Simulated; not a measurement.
Geometry optimisation: input, command and trajectory.

```yaml
crystal:
  lattice:
    - [5.4338341026, 5.4338341026, -5.4338341026]
    - [-5.4338341026, -5.4338341026, -5.4338341026]
    - [-5.4338341026, 5.4338341026, 5.4338341026]
  atoms:
    - { symbol: Cu, position: [0.2504361304, 0.5029878113, 0.002365424], spin: 2.0 }
    - { symbol: Si, position: [0.499613591, 0.2531788826, 0.0010434548] }
    - { symbol: Si, position: [0.7500248707, 0.0012104598, 0.0009967982] }
    - { symbol: Si, position: [0.7500154155, 0.5012352809, 0.5010028631] }
    - { symbol: Si, position: [0.0014420776, 0.5009931565, 0.2505616857] }
    - { symbol: Si, position: [0.2498832686, 0.2523454543, 0.2510051471] }
    - { symbol: Si, position: [0.4986039167, -0.0006821107, 0.2492903511] }
    - { symbol: Si, position: [0.7489038769, 0.749969187, 0.2496387478] }
    - { symbol: Si, position: [0.0018361948, 0.7506778746, 0.0008182031] }
    - { symbol: Si, position: [0.4998367845, 0.5014596922, 0.7526084467] }
    - { symbol: Si, position: [0.7511660489, 0.251018335, 0.7508892506] }
    - { symbol: Si, position: [0.0004411633, 0.2517603256, 0.5034005399] }
    - { symbol: Si, position: [0.2500191294, 0.0012359525, 0.5010420919] }
    - { symbol: Si, position: [0.4981068818, 0.7491387502, 0.4985299952] }
    - { symbol: Si, position: [0.0001705056, 0.0030527827, 0.7513316764] }
    - { symbol: Si, position: [0.2501377775, 0.751394947, 0.7522012241] }
    - { symbol: Si, position: [0.2478980162, 0.7458854599, -0.0004414726] }
    - { symbol: Si, position: [0.4987061271, 0.5067743947, 0.0052511106] }
    - { symbol: Si, position: [0.750425253, 0.2516955626, 0.0008945175] }
    - { symbol: Si, position: [0.7493184614, 0.7510914195, 0.5001750292] }
    - { symbol: Si, position: [0.0005951998, 0.7506772104, 0.2504084181] }
    - { symbol: Si, position: [0.2499322642, 0.5043954247, 0.2482827811] }
    - { symbol: Si, position: [0.499392513, 0.2513029291, 0.2503834877] }
    - { symbol: Si, position: [0.7496715828, 0.0007186489, 0.2510741113] }
    - { symbol: Si, position: [0.0005669537, 0.0016574486, 0.0009818915] }
    - { symbol: Si, position: [0.4994899284, 0.7507642169, 0.7508793285] }
    - { symbol: Si, position: [0.7506614245, 0.5011105882, 0.7515137637] }
    - { symbol: Si, position: [0.0006206846, 0.5012952014, 0.5016954229] }
    - { symbol: Si, position: [0.2500335114, 0.2517995926, 0.5020638062] }
    - { symbol: Si, position: [0.4994474262, 6.14286e-05, 0.499855744] }
    - { symbol: Si, position: [0.0033468664, 0.2577441025, 0.7587106316] }
    - { symbol: Si, position: [0.2499917046, 0.0023083314, 0.7515964447] }
  host:
    lattice:
      - [0.0, 2.7169170513, 2.7169170513]
      - [2.7169170513, 0.0, 2.7169170513]
      - [2.7169170513, 2.7169170513, 0.0]
    atoms:
      - { symbol: Si, position: [0.25, 0.25, 0.25] }
      - { symbol: Si, position: [0.0, 0.0, 0.0] }
total_charge: -1
basis:
  ecutwfc: 420
  xc_grid: 2
kpoints:
  mp_grid: { grid: [3, 3, 3], shift: [0.0, 0.0, 0.0] }
hamiltonian:
  xc: pbesol
scf:
  occupations: { method: gaussian, width: 0.02 }
output:
  forces: true
  stress: false
  eigenvalues: true
  populations: true
  charged_corrections:
    defect_position: [0.25, 0.5, 0.0]
    epsilon: [[13.2922, 0.0, 0.0], [0.0, 13.2922, 0.0], [0.0, 0.0, 13.2922]]
  write_density: true
  write_potential: true
  elf: true
  volumetric_format: npy
magnetization:
  spin_polarized: true
relax:
  adjacent_minimum: "off"
  f_tol: 0.025
  max_steps: 45
```

```bash
dft run input.yaml --threads 4 --pin off --max-ram 10240MiB --backend cpu --events-out ev --progress --plain --runs-dir out
```

These are results of DFT PBEsol, scalar-relativistic, plane waves, PAW, not measurements.

The cell holds a point defect: Cu on a Si site (b), charge −1.

Of 9 frames 6 are shown, positions in Å and forces in eV/Å; the SCF threshold varies from step to step.

```xyz
32
Lattice="5.4338 5.4338 -5.4338 -5.4338 -5.4338 -5.4338 -5.4338 5.4338 5.4338" Properties=species:S:1:pos:R:3:forces:R:3 pbc="T T T" step=1 free_energy_over_end_meV_per_atom=2.51
Cu   -1.3852   -1.3595   -4.0811    0.0900    0.0555    0.0131
Si    1.3334    1.3448   -4.0849   -0.0978   -0.0394   -0.2287
Si    4.0635    4.0743   -4.0767    0.0058    0.0020   -0.0017
Si   -1.3705    4.0742   -4.0767    0.0070    0.0068   -0.0004
Si   -4.0760   -1.3530   -1.3686   -0.1194    0.0648    0.0782
Si   -1.3773    1.3505   -1.3651   -0.2454   -0.0902   -0.1020
Si    1.3584    4.0676   -1.3510    0.0154   -0.1730    0.0420
Si   -1.3623    1.3507   -6.7881    0.0221    0.1884   -0.2053
Si   -4.0735   -4.0646   -4.0846   -0.1059   -0.1054   -0.0474
Si   -4.0984    4.0807   -1.3513   -0.0523    0.1966    0.0056
Si   -1.3625    6.7979   -1.3655    0.0743   -0.1285    0.1315
Si   -4.1010    1.3698    1.3650   -0.0811    0.0462    0.2162
Si   -1.3707    4.0744    1.3573    0.0303    0.0020   -0.0020
Si   -4.0730    1.3449   -4.0684   -0.1487    0.0965    0.0390
Si   -4.0983    4.0670    4.0651   -0.0510   -0.1776   -0.0062
Si   -6.8111    1.3636   -1.3548   -0.1342   -0.0269   -0.0012
Si   -2.7036   -2.7084   -5.4025    0.2343    0.3201    0.0172
Si   -0.0724   -0.0153   -5.4351    0.0720   -0.3507    0.4410
Si    2.7052    2.7149   -5.4405   -0.0082   -0.0142    0.1041
Si   -2.7275    2.7082   -5.4351   -0.0063    0.1047   -0.0065
Si   -5.4365   -2.7151   -2.7216   -0.1257   -0.0032    0.0127
Si   -2.7318   -0.0336   -2.7498    0.5572   -0.0932   -0.0436
Si   -0.0125    2.7086   -2.7186    0.0128    0.0907    0.0095
Si    2.7054    5.4340   -2.7132   -0.0220    0.0096   -0.1013
Si   -0.0113   -0.0006   -0.0068    0.0066    0.0060    0.0963
Si   -5.4455    2.7148   -2.7135    0.0139    0.0028   -0.0979
Si   -2.7276    5.4396   -2.7183   -0.0140   -0.1123    0.0144
Si   -5.4467    0.0055   -0.0012    0.0164   -0.1035   -0.0057
Si   -2.7377    2.7185    0.0013    0.0817   -0.0043    0.0014
Si   -0.0026    5.4297    0.0019   -0.1198    0.0102   -0.0193
Si   -5.5051    2.7404    2.7040    0.0064    0.2235   -0.3471
Si   -2.7382    5.4299    2.7131    0.0854   -0.0039   -0.0060
32
Lattice="5.4338 5.4338 -5.4338 -5.4338 -5.4338 -5.4338 -5.4338 5.4338 5.4338" Properties=species:S:1:pos:R:3:forces:R:3 pbc="T T T" step=3 free_energy_over_end_meV_per_atom=0.52
Cu   -1.3653   -1.3588   -4.0774   -0.0296    0.0095   -0.0017
Si    1.3135    1.3400   -4.1021    0.0004   -0.0020   -0.0146
Si    4.0614    4.0747   -4.0773   -0.0031   -0.0012   -0.0003
Si   -1.3720    4.0735   -4.0771   -0.0043   -0.0010   -0.0004
Si   -4.0619   -1.3378   -1.3769   -0.0192   -0.0018    0.0198
Si   -1.3925    1.3647   -1.3519   -0.0443   -0.0019    0.0008
Si    1.3716    4.0508   -1.3431    0.0006   -0.0124   -0.0054
Si   -1.3540    1.3661   -6.8046    0.0093    0.0364   -0.0329
Si   -4.0606   -4.0582   -4.0998   -0.0167   -0.0229    0.0027
Si   -4.1189    4.0979   -1.3447    0.0027    0.0096   -0.0082
Si   -1.3544    6.7809   -1.3506    0.0152   -0.0271    0.0264
Si   -4.1202    1.3737    1.3814   -0.0034   -0.0021    0.0128
Si   -1.3750    4.0746    1.3564   -0.0011   -0.0008    0.0005
Si   -4.0611    1.3380   -4.0539   -0.0191    0.0257   -0.0048
Si   -4.1201    4.0491    4.0572    0.0045   -0.0121    0.0063
Si   -6.8252    1.3497   -1.3678   -0.0342   -0.0152   -0.0139
Si   -2.6545   -2.6876   -5.4035    0.0740    0.0350    0.0033
Si   -0.0971   -0.0295   -5.4120   -0.0211   -0.0215    0.0372
Si    2.7022    2.7111   -5.4392   -0.0128   -0.0052    0.0194
Si   -2.7317    2.7107   -5.4394   -0.0116    0.0188   -0.0073
Si   -5.4277   -2.7051   -2.7317   -0.0235   -0.0065    0.0047
Si   -2.6585   -0.0347   -2.7491    0.1093   -0.0100   -0.0094
Si   -0.0136    2.7101   -2.7140    0.0036    0.0247    0.0004
Si    2.7009    5.4361   -2.7147   -0.0061    0.0075   -0.0205
Si   -0.0130    0.0038   -0.0057    0.0074    0.0027    0.0207
Si   -5.4473    2.7113   -2.7154    0.0095   -0.0095   -0.0195
Si   -2.7317    5.4359   -2.7151   -0.0098   -0.0171    0.0055
Si   -5.4472    0.0024   -0.0058    0.0062   -0.0196   -0.0060
Si   -2.7563    2.7268    0.0101    0.0309    0.0007   -0.0024
Si    0.0065    5.4197    0.0102   -0.0250    0.0034    0.0007
Si   -5.5329    2.7432    2.6878   -0.0166    0.0158   -0.0155
Si   -2.7562    5.4213    2.7040    0.0278    0.0001    0.0018
32
Lattice="5.4338 5.4338 -5.4338 -5.4338 -5.4338 -5.4338 -5.4338 5.4338 5.4338" Properties=species:S:1:pos:R:3:forces:R:3 pbc="T T T" step=4 free_energy_over_end_meV_per_atom=0.09
Cu   -1.3622   -1.3599   -4.0760   -0.0674   -0.0085   -0.0067
Si    1.2888    1.3326   -4.1005    0.0139    0.0113    0.0069
Si    4.0574    4.0721   -4.0767    0.0046    0.0057   -0.0024
Si   -1.3765    4.0753   -4.0774    0.0083   -0.0044    0.0022
Si   -4.0391   -1.3339   -1.3831    0.0036   -0.0147    0.0038
Si   -1.3895    1.3889   -1.3283   -0.0203    0.0085    0.0101
Si    1.3963    4.0487   -1.3389   -0.0155    0.0263   -0.0117
Si   -1.3575    1.3909   -6.8291    0.0358   -0.0246    0.0255
Si   -4.0368   -4.0539   -4.1041   -0.0025    0.0022    0.0142
Si   -4.1442    4.0982   -1.3381    0.0143   -0.0148   -0.0071
Si   -1.3571    6.7574   -1.3245    0.0240    0.0145   -0.0201
Si   -4.1451    1.3820    1.3806    0.0162   -0.0143   -0.0143
Si   -1.3719    4.0723    1.3561   -0.0105    0.0021   -0.0002
Si   -4.0374    1.3327   -4.0517    0.0045   -0.0011   -0.0043
Si   -4.1432    4.0492    4.0523    0.0084    0.0081    0.0029
Si   -6.8265    1.3243   -1.3931   -0.0203    0.0051    0.0039
Si   -2.6090   -2.6953   -5.4181    0.0551   -0.0682   -0.0316
Si   -0.1364   -0.0209   -5.4175   -0.0490    0.0918   -0.0893
Si    2.6931    2.6994   -5.4287    0.0074    0.0011   -0.0172
Si   -2.7376    2.7211   -5.4504   -0.0015   -0.0169   -0.0008
Si   -5.4088   -2.6964   -2.7424   -0.0126   -0.0019    0.0056
Si   -2.6059   -0.0217   -2.7364    0.0196    0.0455    0.0307
Si   -0.0116    2.7240   -2.7051    0.0037   -0.0323    0.0076
Si    2.6949    5.4491   -2.7273    0.0029   -0.0058    0.0244
Si   -0.0115    0.0121    0.0066    0.0066    0.0071   -0.0262
Si   -5.4448    2.6993   -2.7259    0.0009   -0.0034    0.0203
Si   -2.7382    5.4270   -2.7023    0.0013    0.0196   -0.0075
Si   -5.4455   -0.0076   -0.0163   -0.0023    0.0248   -0.0064
Si   -2.7702    2.7383    0.0200    0.0076   -0.0085   -0.0072
Si    0.0243    5.4083    0.0210   -0.0080    0.0063   -0.0032
Si   -5.5704    2.7339    2.6988   -0.0375   -0.0757    0.0836
Si   -2.7705    5.4071    2.6912    0.0088    0.0151    0.0144
32
Lattice="5.4338 5.4338 -5.4338 -5.4338 -5.4338 -5.4338 -5.4338 5.4338 5.4338" Properties=species:S:1:pos:R:3:forces:R:3 pbc="T T T" step=6 free_energy_over_end_meV_per_atom=0.03
Cu   -1.3700   -1.3623   -4.0782   -0.0143    0.0042    0.0005
Si    1.2935    1.3391   -4.1038   -0.0044   -0.0037    0.0079
Si    4.0615    4.0742   -4.0774   -0.0010   -0.0018    0.0009
Si   -1.3722    4.0734   -4.0771   -0.0028    0.0004   -0.0010
Si   -4.0339   -1.3338   -1.3883   -0.0089    0.0065    0.0034
Si   -1.3930    1.3930   -1.3272    0.0139    0.0074    0.0070
Si    1.3982    4.0481   -1.3324   -0.0012   -0.0098   -0.0023
Si   -1.3562    1.3948   -6.8281   -0.0247    0.0133   -0.0160
Si   -4.0416   -4.0583   -4.1015    0.0001   -0.0024   -0.0016
Si   -4.1467    4.1014   -1.3324    0.0010    0.0025   -0.0015
Si   -1.3562    6.7527   -1.3259   -0.0193   -0.0092    0.0119
Si   -4.1402    1.3744    1.3829   -0.0047    0.0061   -0.0033
Si   -1.3746    4.0738    1.3567   -0.0037    0.0007    0.0005
Si   -4.0402    1.3386   -4.0521   -0.0052    0.0009   -0.0026
Si   -4.1463    4.0470    4.0458    0.0013    0.0000    0.0030
Si   -6.8251    1.3206   -1.3939    0.0056   -0.0086   -0.0074
Si   -2.6083   -2.7118   -5.4172    0.0248    0.0301   -0.0088
Si   -0.1431   -0.0066   -5.4187    0.0085   -0.0368    0.0032
Si    2.6994    2.7028   -5.4332   -0.0016   -0.0033    0.0008
Si   -2.7394    2.7237   -5.4515    0.0057    0.0041   -0.0025
Si   -5.4106   -2.6946   -2.7430    0.0080    0.0074   -0.0035
Si   -2.6062   -0.0104   -2.7395    0.0240   -0.0233    0.0130
Si   -0.0073    2.7218   -2.7019   -0.0076    0.0112    0.0001
Si    2.6991    5.4447   -2.7208   -0.0002    0.0045   -0.0028
Si   -0.0114    0.0123   -0.0003   -0.0056    0.0010    0.0053
Si   -5.4450    2.7025   -2.7207   -0.0009   -0.0032   -0.0045
Si   -2.7392    5.4243   -2.7034    0.0035   -0.0053    0.0068
Si   -5.4411   -0.0087   -0.0183   -0.0024   -0.0097   -0.0027
Si   -2.7726    2.7381    0.0226    0.0016    0.0098    0.0049
Si    0.0234    5.4092    0.0235    0.0066   -0.0087    0.0028
Si   -5.5755    2.7207    2.6990    0.0019    0.0287   -0.0028
Si   -2.7721    5.4101    2.6909    0.0019   -0.0129   -0.0087
32
Lattice="5.4338 5.4338 -5.4338 -5.4338 -5.4338 -5.4338 -5.4338 5.4338 5.4338" Properties=species:S:1:pos:R:3:forces:R:3 pbc="T T T" step=7 free_energy_over_end_meV_per_atom=0.02
Cu   -1.3733   -1.3596   -4.0771   -0.0004   -0.0023   -0.0012
Si    1.2838    1.3311   -4.1041    0.0023    0.0037   -0.0070
Si    4.0603    4.0743   -4.0773   -0.0005   -0.0022    0.0004
Si   -1.3736    4.0735   -4.0770    0.0001    0.0012   -0.0007
Si   -4.0333   -1.3334   -1.3833   -0.0003    0.0006    0.0018
Si   -1.3898    1.3985   -1.3178    0.0136    0.0010    0.0000
Si    1.4009    4.0474   -1.3370    0.0000   -0.0024   -0.0016
Si   -1.3581    1.3986   -6.8367   -0.0101    0.0007   -0.0008
Si   -4.0303   -4.0511   -4.1039   -0.0038   -0.0026   -0.0083
Si   -4.1483    4.1000   -1.3370    0.0002    0.0023   -0.0024
Si   -1.3577    6.7490   -1.3176   -0.0119   -0.0031    0.0002
Si   -4.1506    1.3827    1.3833    0.0024   -0.0034    0.0080
Si   -1.3734    4.0731    1.3562    0.0010    0.0021    0.0017
Si   -4.0309    1.3313   -4.0502   -0.0035    0.0022    0.0071
Si   -4.1481    4.0474    4.0502   -0.0002   -0.0021    0.0031
Si   -6.8242    1.3148   -1.4033    0.0173   -0.0035   -0.0013
Si   -2.5941   -2.7078   -5.4291   -0.0328    0.0098    0.0251
Si   -0.1522   -0.0120   -5.4289    0.0263   -0.0067    0.0204
Si    2.6948    2.6981   -5.4279   -0.0019    0.0017    0.0093
Si   -2.7381    2.7223   -5.4522   -0.0012    0.0012    0.0011
Si   -5.4053   -2.6918   -2.7455    0.0092    0.0011   -0.0016
Si   -2.5949   -0.0124   -2.7255   -0.0290   -0.0059   -0.0217
Si   -0.0093    2.7220   -2.7020    0.0013    0.0012   -0.0010
Si    2.6944    5.4498   -2.7267   -0.0012   -0.0006   -0.0083
Si   -0.0079    0.0163    0.0059    0.0024   -0.0007    0.0083
Si   -5.4424    2.6978   -2.7264    0.0020    0.0006   -0.0094
Si   -2.7379    5.4251   -2.7019    0.0001   -0.0005   -0.0012
Si   -5.4437   -0.0083   -0.0185    0.0005   -0.0013    0.0005
Si   -2.7759    2.7420    0.0249   -0.0099    0.0012    0.0011
Si    0.0285    5.4053    0.0252    0.0094   -0.0007    0.0006
Si   -5.5864    2.7260    2.7084    0.0280    0.0069   -0.0224
Si   -2.7758    5.4046    2.6874   -0.0093    0.0005    0.0003
32
Lattice="5.4338 5.4338 -5.4338 -5.4338 -5.4338 -5.4338 -5.4338 5.4338 5.4338" Properties=species:S:1:pos:R:3:forces:R:3 pbc="T T T" step=9 free_energy_over_end_meV_per_atom=0.00
Cu   -1.3736   -1.3601   -4.0772    0.0000   -0.0001   -0.0001
Si    1.2876    1.3333   -4.1034   -0.0001    0.0000   -0.0001
Si    4.0603    4.0736   -4.0772   -0.0004    0.0003    0.0000
Si   -1.3735    4.0737   -4.0773   -0.0004    0.0001    0.0002
Si   -4.0350   -1.3338   -1.3835   -0.0003    0.0000   -0.0003
Si   -1.3900    1.3956   -1.3215   -0.0007   -0.0001   -0.0005
Si    1.3988    4.0475   -1.3371    0.0001   -0.0001    0.0004
Si   -1.3574    1.3955   -6.8331    0.0002    0.0006    0.0000
Si   -4.0351   -4.0535   -4.1034    0.0005   -0.0001   -0.0004
Si   -4.1461    4.1001   -1.3371    0.0003   -0.0003    0.0002
Si   -1.3575    6.7519   -1.3215    0.0003   -0.0003    0.0000
Si   -4.1460    1.3804    1.3829   -0.0005    0.0000    0.0002
Si   -1.3737    4.0739    1.3567    0.0001   -0.0003   -0.0001
Si   -4.0350    1.3333   -4.0511    0.0001    0.0000    0.0002
Si   -4.1462    4.0474    4.0503    0.0004    0.0004   -0.0002
Si   -6.8237    1.3182   -1.3991   -0.0005   -0.0003    0.0000
Si   -2.6015   -2.7072   -5.4244    0.0013    0.0008    0.0000
Si   -0.1460   -0.0129   -5.4245   -0.0006   -0.0009    0.0006
Si    2.6958    2.6994   -5.4291    0.0004   -0.0002   -0.0007
Si   -2.7379    2.7217   -5.4515    0.0001    0.0002   -0.0008
Si   -5.4073   -2.6929   -2.7441   -0.0010   -0.0006    0.0006
Si   -2.6014   -0.0130   -2.7301    0.0017    0.0000    0.0004
Si   -0.0094    2.7217   -2.7030   -0.0002    0.0003    0.0006
Si    2.6959    5.4479   -2.7254    0.0004    0.0005    0.0006
Si   -0.0094    0.0142    0.0047   -0.0004    0.0000   -0.0005
Si   -5.4430    2.6995   -2.7253   -0.0007   -0.0001    0.0005
Si   -2.7379    5.4258   -2.7032    0.0001   -0.0003    0.0013
Si   -5.4431   -0.0079   -0.0175   -0.0004   -0.0004   -0.0008
Si   -2.7739    2.7409    0.0235    0.0010   -0.0003   -0.0004
Si    0.0266    5.4068    0.0235   -0.0010    0.0004   -0.0005
Si   -5.5798    2.7266    2.7038   -0.0008    0.0006   -0.0005
Si   -2.7740    5.4068    2.6898    0.0009   -0.0001    0.0000
```

Time: 13 min on 4 threads of Intel(R) Xeon(R) Platinum 8259CL CPU @ 2.50GHz (Skylake/Cascade Lake), on a shared host, peak memory 2.7 GiB.